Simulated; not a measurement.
Crystal: NaVS2.

```
V S Na
1.0
     1.79930    1.03883    6.46105
    -1.79930    1.03883    6.46105
     0.00000   -2.07765    6.46105
V S Na
1 2 1
Cartesian
  0.0000 0.0000 0.0000
  0.0000 0.0000 14.2587
  0.0000 0.0000 5.1245
  0.0000 0.0000 9.6916
```

The cell comes from a database or a generator and needn't be the stable form of this composition.

Base run:

```yaml
Program: an electronic-structure code
Functional: r2SCAN
Potentials_or_basis: built-in PAW
Cutoff: "500 eV (not typed: the program's choice for these potentials)"
k_mesh: 9 × 9 × 9
Occupations: fermi-dirac, width 0.05 eV
Spin: collinear spin, ferromagnetic start
Starting_moments: "[2.0, 0.0, 0.0, 0.0] μB"
Hubbard_terms: V d U = 3 eV
```

Its results: band gap on the k mesh 1.75 eV, indirect (least direct gap 1.80 eV); pressure 2.8 GPa; net moment 2.00 μB per cell; site moments V +1.85; S -0.05; Na -0.00 μB; largest force 0.191 eV/Å.

Q: After a change of settings the same cell gave: band gap on the k mesh 0.92 eV, indirect (least direct gap 1.14 eV); pressure 1.1 GPa; net moment 2.00 μB per cell; site moments V +1.80; S -0.03; Na -0.00 μB; largest force 0.042 eV/Å. Which change was it?
A. hubbard terms from V d U = 3 eV to V d U = 1 eV
B. hubbard terms from V d U = 3 eV to none; hubbard projectors from ortho-atomic (the default) to none
C. hubbard terms from V d U = 3 eV to V d U = 8 eV

A: A.

Caveats: the magnetic or orbital state may not be the lowest; the PAW data sets come from PBE, with cores solved anew for the run's functional, which leaves a small shift of forces and pressure.

Wall-clock times with 4 atoms in the input: r2SCAN band structure, 48 s; r2SCAN+U band structure (7 runs), 2.7 to 4.1 min each. They ran on 2 threads of Arm Neoverse V2. Launch command: `dft run input.yaml --threads 2 --pin off --max-ram 5632MiB --backend cpu --events-out ev --progress --plain --runs-dir out`. This isn't a like-for-like benchmark. The hosts were shared, so the times are rough. The program was a development build.
